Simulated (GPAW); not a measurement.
# GaSb (F-43m) in GPAW: further runs

The runs below take GaSb through single point, relaxation of cell and atoms, with PBE, LDA.

Program: GPAW 26.7.0. These are calculated values, not measurements. Logs are shortened: lines on timing, memory, paths and dates and some standing lists are left out, and cuts for length are marked. The log counts tension as positive stress, the text compression.

**Measured values to compare with.**

A printed reference work, data compilation reports, for a bulk crystal of GaSb at 4.2 K: band gap 0.811 eV (direct).

How close the calculation comes is told below.

## Step 1: Starting point

It takes space group F-43m (No. 216, cubic). Conventional cell: a = 6.118 Å, b = 6.118 Å, c = 6.118 Å, α = 90.00°, β = 90.00°, γ = 90.00°. Around Sb (site symmetry -43m) lie 4 Ga at 2.65 Å. Ga (site symmetry -43m) has 4 Sb at 2.65 Å as nearest neighbours.

## Step 2: Single point, PBE

Contents of run.py:

```python
from ase.dft.bandgap import bandgap
from ase.io import read, write
from ase.units import GPa
from gpaw import GPAW, PW

atoms = read('GaSb.xyz')

calc = GPAW(mode=PW(600),
            xc='PBE',
            kpts={'size': (8, 8, 8), 'gamma': True},
            occupations={'name': 'methfessel-paxton', 'order': 0, 'width': 0.011},
            nbands=18,
            convergence={'density': 1e-05, 'energy': 1e-05},
            maxiter=150,
            txt='gpaw.txt')
atoms.calc = calc
energy = atoms.get_potential_energy()
forces = atoms.get_forces()
stress = atoms.get_stress()
calc.write('gs.gpw')
write('result.traj', atoms)
print(f'Energy: {energy:.6f} eV')
print('Forces (eV/A):')
print(forces.round(4))
print('Stress (GPa):', (stress / GPa).round(3))
print('Fermi level:', round(calc.get_fermi_level(), 4), 'eV')
print(f'Gap: {bandgap(calc)[0]:.4f} eV, direct: {bandgap(calc, direct=True)[0]:.4f} eV')
```

Contents of GaSb.xyz:

```xyz
2
Lattice="0.0000000000 3.0590000000 3.0590000000 3.0590000000 0.0000000000 3.0590000000 3.0590000000 3.0590000000 0.0000000000" Properties=species:S:1:pos:R:3 pbc="T T T"
Sb     4.5885000000      4.5885000000      4.5885000000
Ga     0.0000000000      0.0000000000      0.0000000000
```

Potentials or basis: GPAW PAW data sets (gpaw-data 1.2.1), pw.

Started as:

```sh
OMP_NUM_THREADS=1 python run.py
```

gpaw.txt:

```text
__  _  _
 | _ |_)|_||  |
 |__||  | ||/\| - 26.7.0

Input parameters:
  mode=PW(ecut=600.0),
  convergence={'density': 1e-05, 'energy': 1e-05},
  kpts=MonkhorstPack(size=(8, 8, 8), gamma=True),
  maxiter=150,
  nbands=18,
  occupations=Occupations(name='methfessel-paxton', order=0, width=0.011),
  xc=XC(name='PBE')

Diagonalizing LCAO Hamiltonian
Converting LCAO to pw mode

                     Sb

       Ga

Atoms  # Å, Bohr magnetons
|   | symbol |        x |        y |        z |    initial magnetic moments |
|---|--------|----------|----------|----------|-----------------------------|
| 0 |     Sb | 4.588500 | 4.588500 | 4.588500 | ( 0.0000,  0.0000,  0.0000) |
| 1 |     Ga | 0.000000 | 0.000000 | 0.000000 | ( 0.0000,  0.0000,  0.0000) |

Unit cell  # Å
| periodic |        x |        y |        z |  lengths |    angles |
|----------|----------|----------|----------|----------|-----------|
|      yes | 0.000000 | 3.059000 | 3.059000 | 4.326079 | 60.000000 |
|      yes | 3.059000 | 0.000000 | 3.059000 | 4.326079 | 60.000000 |
|      yes | 3.059000 | 3.059000 | 0.000000 | 4.326079 | 60.000000 |

Number of symmetries: 24
Symmetry operations  # r_c * U_cc + t_c -> r_c
|    | kind |            matrix            |
|----|------|------------------------------|
|  0 |  E   |  1, 0, 0,  0, 1, 0,  0, 0, 1 |
|  1 |  σ   |  1, 0, 0,  0, 0, 1,  0, 1, 0 |
|  2 |  σ   |  1, 0,-1,  0, 1,-1,  0, 0,-1 |
|  3 |  C3  |  1, 0,-1,  0, 0,-1,  0, 1,-1 |
|  4 |  C3  |  1,-1, 0,  0,-1, 1,  0,-1, 0 |
|  5 |  σ   |  1,-1, 0,  0,-1, 0,  0,-1, 1 |
|  6 |  σ   |  0, 1, 0,  1, 0, 0,  0, 0, 1 |
|  7 |  C3  |  0, 1, 0,  0, 0, 1,  1, 0, 0 |
|  8 |  C2  |  0, 1,-1,  1, 0,-1,  0, 0,-1 |
|  9 |  S4  |  0, 1,-1,  0, 0,-1,  1, 0,-1 |
| 10 |  C3  |  0, 0, 1,  1, 0, 0,  0, 1, 0 |
| 11 |  σ   |  0, 0, 1,  0, 1, 0,  1, 0, 0 |
| 12 |  S4  |  0, 0,-1,  1, 0,-1,  0, 1,-1 |
| 13 |  C3  |  0, 0,-1,  0, 1,-1,  1, 0,-1 |
| 14 |  S4  |  0,-1, 1,  1,-1, 0,  0,-1, 0 |
| 15 |  C2  |  0,-1, 1,  0,-1, 0,  1,-1, 0 |
| 16 |  C3  |  0,-1, 0,  1,-1, 0,  0,-1, 1 |
| 17 |  S4  |  0,-1, 0,  0,-1, 1,  1,-1, 0 |
| 18 |  S4  | -1, 1, 0, -1, 0, 1, -1, 0, 0 |
| 19 |  C3  | -1, 1, 0, -1, 0, 0, -1, 0, 1 |
| 20 |  C3  | -1, 0, 1, -1, 1, 0, -1, 0, 0 |
| 21 |  S4  | -1, 0, 1, -1, 0, 0, -1, 1, 0 |
| 22 |  σ   | -1, 0, 0, -1, 1, 0, -1, 0, 1 |
| 23 |  C2  | -1, 0, 0, -1, 0, 1, -1, 1, 0 |

BZ-sampling:
  Number of BZ points: 512
  Number of IBZ points: 29

  Monkhorst-Pack size: [8, 8, 8]
  Monkhorst-Pack shift: [0.0625, 0.0625, 0.0625]

K-points  # in reciprocal-cell coordinates
|     |                                coordinates |     weight |
|-----|--------------------------------------------|------------|
|   0 | (  0.00000000,   0.00000000,   0.00000000) | 0.00195312 |
|   1 | (  0.12500000,   0.12500000,   0.00000000) | 0.01171875 |
|   2 | (  0.12500000,   0.12500000,   0.12500000) | 0.01562500 |
|   3 | (  0.25000000,   0.12500000,   0.12500000) | 0.02343750 |
|   4 | (  0.25000000,   0.25000000,   0.00000000) | 0.01171875 |
|   5 | (  0.25000000,   0.25000000,   0.12500000) | 0.04687500 |
|   6 | (  0.25000000,   0.25000000,   0.25000000) | 0.01562500 |
|   7 | (  0.37500000,   0.25000000,  -0.37500000) | 0.04687500 |
|   8 | (  0.37500000,   0.25000000,   0.12500000) | 0.04687500 |
|   9 | (  0.37500000,   0.25000000,   0.25000000) | 0.04687500 |
| ... |                                            |            |
|  28 | (  0.50000000,   0.50000000,   0.50000000) | 0.00781250 |

Plane wave coefficients: 1926
Cutoff: 600.0 eV

Spin-components: 1 (collinear spins)
Bands:           18
Projectors:      11
Spin-degeneracy: 2
Datatype:        complex128

Parallelization:
  kpt:    1
  domain: 1
  band:   1

Density:
  Valence electrons: 18.0
  Components: 1
  Grid points: [25 25 25]
  Charge: 0.0  # |e|

Potential:
  Grid points: [25 25 25]

species:
  Sb:
    name:    Antimony
    Z:       51.0
    valence: 15
    core:    36
    charge:  0.0  # [|e|]
    compensation charges:
      type: gauss
      rc: 0.36  # [Å]
      lmax: 2
    cutoffs:
      filter: 2.23  # [Å]
      core: 2.23  # [Å]
    projectors
    | kind |    occ | energy [eV] | rcut [Å] |
    |------|--------|-------------|----------|
    |   5s |  2.000 |     -12.815 |    1.154 |
    |   5p |  3.000 |      -4.830 |    1.233 |
    |   4d | 10.000 |     -33.514 |    1.196 |
    |    s |        |      14.396 |    1.154 |
    |    p |        |      22.381 |    1.233 |
    |    d |        |      -6.303 |    1.196 |

    Using partial waves for Sb as LCAO basis

  Ga:
    name:    Gallium
    Z:       31.0
    valence: 3
    core:    28
    charge:  0.0  # [|e|]
    compensation charges:
      type: gauss
      rc: 0.37  # [Å]
      lmax: 2
    cutoffs:
      filter: 2.06  # [Å]
      core: 4.17  # [Å]
    projectors
    | kind |    occ | energy [eV] | rcut [Å] |
    |------|--------|-------------|----------|
    |   4s |  2.000 |      -8.945 |    1.164 |
    |   4p |  1.000 |      -2.580 |    1.164 |
    |    s |        |      18.266 |    1.164 |
    |    p |        |      24.631 |    1.164 |
    |    d |        |       0.000 |    1.164 |

    Using partial waves for Ga as LCAO basis

Reference energy: -229166.229777  # eV

eigensolver:
  PPCG
  Converge bands: occupied
  niter=2

density mixing:
  MSR1-Mixer
  Pratt-step length: 0.05
  Maximum mixing coefficient: 0.75
  Old densities: 10
  SVD Regularization: 0.005
  Good broyden scale: 1.0
  Trust region scale: 1.0
  Backstep threshold: 4.0
  History deletion threshold: 6.0
  Fourier metric: weight=20.0, sigma=0.015

occupation numbers:
  Methfessel-Paxton:
    width: 0.0110  # eV
    order: 0

poisson solver:
  ecut: 4800.0  # eV

xc functional:
  name: PBE with 2 nearest neighbor stencil

convergence criteria:
- Maximum integral of absolute [dens]ity change: 1e-05 electrons / valence electron
- Maximum [total energy] change in last 3 cyles: 1e-05 eV / valence electron
- Maximum integral of absolute [eigenst]ate change: 4e-08 eV^2 / valence electron
maximum number of iterations: 150

SCF iterations
|iter     | |      energy | eigst |  dens |
|---------|-|-------------|-------|-------|
|iter:   1| |   -7.657335 | +0.20 |       |
|iter:   2| |   -7.660600 | -2.00 | -1.29 |
|iter:   3| |   -7.643936 | -2.47 | -1.31 |
|iter:   4| |   -7.645871 | -3.15 | -1.85 |
|iter:   5| |   -7.646233 | -4.24 | -2.59 |
|iter:   6| |   -7.646361 | -4.89 | -2.97 |
|iter:   7| |   -7.646361c| -6.68 | -4.14 |
|iter:   8| |   -7.646362c| -7.48c| -4.58 |
|iter:   9| |   -7.646362c| -8.33c| -5.41c|

Converged in 9 steps
Energy contributions relative to reference atoms: (reference = -229166.229777)

Energy contributions:
  Kinetic:          12.381900
  Coulomb:         -10.878583
  Zero:              0.192723
  External:          0.000000
  Xc:               -9.342402
  Entropy:          -0.000000
  Spinorbit:         0.000000
  ----------------------------
  Free energy:      -7.646362
  Extrapolated:     -7.646362

dipole moment: (-11.037047, -11.037047, -11.037047)  # |e|*Ang

Fermi level: 4.924
Eigenvalues  # (at kpt = [0.000, 0.000, 0.000])
| band index |      eig [eV] | occ [0-2] |
|------------|---------------|-----------|
|          0 |       -23.868 |     2.000 |
|          1 |       -23.868 |     2.000 |
|          2 |       -23.868 |     2.000 |
|          3 |       -23.852 |     2.000 |
|          4 |       -23.852 |     2.000 |
|          5 |        -6.562 |     2.000 |
|          6 |         4.879 |     2.000 |
|          7 |         4.879 |     2.000 |
|          8 |         4.879 |     2.000 |
|          9 |         4.971 |     0.000 |
|         10 |         7.698 |     0.000 |
|         11 |         7.698 |     0.000 |
|         12 |         7.698 |     0.000 |
|         13 |        10.732 |     0.000 |
|         14 |        13.607 |     0.000 |
|         15 |        13.607 |     0.000 |
|         16 |        14.424 |     0.000 |
|         17 |        14.424 |     0.000 |

Gap: 0.091 eV
Transition (v -> c):
  (s=0, k=0, n=8, [0.00, 0.00, 0.00]) -> (s=0, k=0, n=9, [0.00, 0.00, 0.00])
No difference between direct/indirect transitions

Forces  # eV/Ang
|        x |        y |       z |
|----------|----------|---------|
| -0.00000 | -0.00000 | 0.00000 |  # Sb   0
| -0.00000 | -0.00000 | 0.00000 |  # Ga   1

Stress tensor  # eV/Ang^3
|         x |         y |         z |
|-----------|-----------|-----------|
| -0.014416 | -0.000000 | -0.000000 |
| -0.000000 | -0.014416 |  0.000000 |
| -0.000000 |  0.000000 | -0.014416 |

# Writing to gs.gpw (mode='')
```

Wall time 12 s (1 thread of Arm Neoverse V2, shared host); peak memory 0.17 GiB.

What came out:

```
Free energy            : -7.6464 eV
Pressure               : 2.3 GPa
Band gap on the k mesh : 0.09 eV, direct
```

Levels at points of the mesh, in eV from the valence-band top:
```tsv
k point	band 6	band 7	band 8	band 9	band 10	band 11	band 12	band 13
(0.00, 0.00, 0.00)	-11.44	0.00	0.00	0.00	0.09	2.82	2.82	2.82
(0.50, 0.50, 0.00)	-9.06	-6.76	-2.56	-2.56	0.94	1.28	8.75	8.75
(0.50, 0.50, 0.50)	-9.87	-6.33	-1.15	-1.15	0.44	3.79	3.79	6.51
```

Caveat: spin-orbit coupling is left out, which moves the levels of the heavy elements.

## Step 3: Relaxation of cell and atoms, PBE

Contents of run.py:

```python
from ase import Atoms
from ase.filters import FrechetCellFilter
from ase.io import write
from ase.optimize import FIRE
from gpaw import GPAW, PW

atoms = Atoms(['Sb', 'Ga'],
              cell=[[0.0, 3.059, 3.059],
                    [3.059, 0.0, 3.059],
                    [3.059, 3.059, 0.0]],
              scaled_positions=[[0.75, 0.75, 0.75],
                                [0.0, 0.0, 0.0]],
              pbc=True)

calc = GPAW(mode=PW(600),
            xc='PBE',
            kpts={'size': (8, 8, 8), 'gamma': True},
            occupations={'name': 'fermi-dirac', 'width': 0.05},
            nbands=18,
            convergence={'density': 1e-05, 'forces': 0.0001},
            maxiter=150,
            txt='gpaw.txt')
atoms.calc = calc
opt = FIRE(FrechetCellFilter(atoms), trajectory='relax.traj', logfile='-')
done = opt.run(fmax=0.05, steps=60)
calc.write('gs.gpw')
write('result.traj', atoms)
print('Converged:', done)
print('Cell:', atoms.cell.cellpar().round(4))
print('Volume:', round(atoms.get_volume(), 4))
print(atoms.get_scaled_positions().round(5))
```

Potentials or basis: GPAW PAW data sets (gpaw-data 1.2.1), pw.

Started as:

```sh
OMP_NUM_THREADS=1 python run.py
```

Wall time 58 s (1 thread of Arm Neoverse V2, shared host); peak memory 0.26 GiB.

Results (log left out):

```yaml
Free_energy: -7.6660 eV
Relaxed_volume: 30.11 Å³/atom
Relaxed_cell: a = 4.400 Å, b = 4.400 Å, c = 4.400 Å, α = 60.00°, β = 60.00°, γ = 60.00°
Space_group_after_relaxing_to_0.05_Å: F-43m (No. 216)
Energy_gained_by_relaxing: 9.7 meV/atom
Ionic_steps: 5
Pressure_after_relaxing: -0.2 GPa
Band_gap_on_the_k_mesh: none (metal or under the smearing width)
```

Step by step:
| step | energy change (eV) | largest force (eV/Å) | pressure (GPa) | volume (Å³) |
| --- | --- | --- | --- | --- |
| 1 | 0.0000 | 0.0000 | 2.35 | 57.25 |
| 2 | -0.0049 | 0.0000 | 2.00 | 57.61 |
| 3 | -0.0122 | 0.0000 | 1.39 | 58.29 |
| 4 | -0.0179 | 0.0000 | 0.61 | 59.20 |
| 5 | -0.0193 | 0.0000 | -0.19 | 60.23 |

Final structure:
```cif
data_structure
_symmetry_space_group_name_H-M 'P 1'
_symmetry_Int_Tables_number 1
_cell_length_a 4.3998
_cell_length_b 4.3998
_cell_length_c 4.3998
_cell_angle_alpha 60.000
_cell_angle_beta 60.000
_cell_angle_gamma 60.000
_cell_volume 60.23
loop_
_atom_site_label
_atom_site_type_symbol
_atom_site_fract_x
_atom_site_fract_y
_atom_site_fract_z
_atom_site_occupancy
Sb1 Sb 0.75000 0.75000 0.75000 1
Ga1 Ga 0.00000 0.00000 0.00000 1
```

Levels at points of the mesh, in eV from the Fermi level:
```
           k point  band 6  band 7  band 8  band 9  band 10  band 11  band 12  band 13
(0.00, 0.00, 0.00)  -11.14   -0.31   -0.04   -0.04    -0.04     2.78     2.78     2.78
(0.50, 0.50, 0.00)   -8.95   -6.58   -2.43   -2.43     0.94     1.33     8.37     8.37
(0.50, 0.50, 0.50)   -9.69   -6.13   -1.11   -1.11     0.30     3.74     3.74     6.49
```

Caveat: the real-space grid changes only in steps as the cell moves; this crystal is a semiconductor, whose small gap the functional closes, so the metal is an error of the method. PBE usually gives volumes a little too large and moduli too small.

## Step 4: Relaxation of cell and atoms, LDA

Contents of run.py:

```python
from ase.filters import FrechetCellFilter
from ase.io import read, write
from ase.optimize import LBFGS
from gpaw import GPAW, PW

atoms = read('POSCAR')

calc = GPAW(mode=PW(600),
            xc='LDA',
            kpts={'size': (8, 8, 8), 'gamma': True},
            occupations={'name': 'fermi-dirac', 'width': 0.05},
            nbands=18,
            convergence={'density': 1e-05, 'forces': 0.0001},
            maxiter=150,
            txt='gpaw.txt')
atoms.calc = calc
opt = LBFGS(FrechetCellFilter(atoms), trajectory='relax.traj', logfile='-')
done = opt.run(fmax=0.01, steps=60)
calc.write('gs.gpw')
write('result.traj', atoms)
print('Converged:', done)
print('Cell:', atoms.cell.cellpar().round(4))
print('Volume:', round(atoms.get_volume(), 4))
print(atoms.get_scaled_positions().round(5))
```

Contents of POSCAR:

```
GaSb
1.0
    0.0000000000      3.0590000000      3.0590000000
    3.0590000000      0.0000000000      3.0590000000
    3.0590000000      3.0590000000      0.0000000000
Sb Ga
1 1
Direct
    0.7500000000      0.7500000000      0.7500000000
    0.0000000000      0.0000000000      0.0000000000
```

Potentials or basis: the program's PAW data sets (release 1.2.1) made for this functional, pw.

Started as:

```sh
OMP_NUM_THREADS=1 python run.py
```

Wall time 33 s (1 thread of Arm Neoverse V2, shared host); peak memory 0.2 GiB.

The run converged. Its results:

```
Free energy                            : -8.9865 eV
Relaxed volume                         : 27.63 Å³/atom
Relaxed cell                           : a = 4.275 Å, b = 4.275 Å, c = 4.275 Å, α = 60.00°, β = 60.00°, γ = 60.00°
Space group after relaxing (to 0.05 Å) : F-43m (No. 216)
Energy gained by relaxing              : 5.4 meV/atom
Ionic steps                            : 3
Pressure after relaxing                : 0.1 GPa
Band gap on the k mesh                 : 0.14 eV, direct
```

The path:
```csv
step,energy change (eV),largest force (eV/Å),pressure (GPa),volume (Å³)
1,0.0000,0.0000,-1.77,57.25
2,-0.0038,0.0000,-1.44,56.86
3,-0.0109,0.0000,0.05,55.25
```

Final structure:
```yaml
crystal:
  lattice:
    - [0.00000, 3.02305, 3.02305]
    - [3.02305, 0.00000, 3.02305]
    - [3.02305, 3.02305, 0.00000]
  atoms:
    - { symbol: Sb, position: [0.75000, 0.75000, 0.75000] }
    - { symbol: Ga, position: [0.00000, 0.00000, 0.00000] }
```

Levels at points of the mesh, in eV from the valence-band top:
```
           k point  band 6  band 7  band 8  band 9  band 10  band 11  band 12  band 13
(0.00, 0.00, 0.00)  -11.75    0.00    0.00    0.00     0.14     2.80     2.80     2.80
(0.50, 0.50, 0.00)   -9.26   -6.97   -2.68   -2.68     0.83     1.13     8.91     8.91
(0.50, 0.50, 0.50)  -10.11   -6.55   -1.20   -1.20     0.40     3.78     3.78     6.35
```

Caveat: the real-space grid changes only in steps as the cell moves; spin-orbit coupling is left out, which moves the levels of the heavy elements.

## Step 5: The runs side by side

| task | level | potentials or basis | cell | smearing | optimizer | fmax | max steps | convergence | gap on the mesh (eV) | pressure (GPa) | relaxed volume (Å³/atom) |
| --- | --- | --- | --- | --- | --- | --- | --- | --- | --- | --- | --- |
| single point | PBE | GPAW PAW data sets (gpaw-data 1.2.1), pw | as given | gaussian 0.011 eV | - | - | - | - | 0.09 | 2.3 | - |
| relaxation of cell and atoms | PBE | GPAW PAW data sets (gpaw-data 1.2.1), pw | relaxed | fermi-dirac 0.05 eV | FIRE | 0.05 eV/Å | 60 | density=1e-05 forces=0.0001 | none | -0.2 | 30.11 |
| relaxation of cell and atoms | LDA | the program's PAW data sets (release 1.2.1) made for this functional, pw | relaxed | fermi-dirac 0.05 eV | LBFGS | 0.01 eV/Å | 60 | density=1e-05 forces=0.0001 | 0.14 | 0.1 | 27.63 |

Alike in all rows: no spin polarisation; k mesh 8 × 8 × 8; cutoff (eV) 600.

Caveats: spin-orbit coupling is left out, which moves the levels of the heavy elements (some runs); the real-space grid changes only in steps as the cell moves (some runs); this crystal is a semiconductor, whose small gap the functional closes, so the metal is an error of the method (some runs).

Absolute energies hang on the potentials; compare differences alone.

## Step 6: How close it comes

Step 2. A measured gap of GaSb is 0.811 eV (direct; 4.2 K; a printed reference work, data compilation); the calculated 0.09 eV misses it by -0.72 eV. Spin-orbit coupling on Ga, Sb is left out. The value is that of PBE on a finite k mesh, which can miss the band edges, without temperature or zero-point motion. Semilocal functionals fall short of measured gaps as a rule.
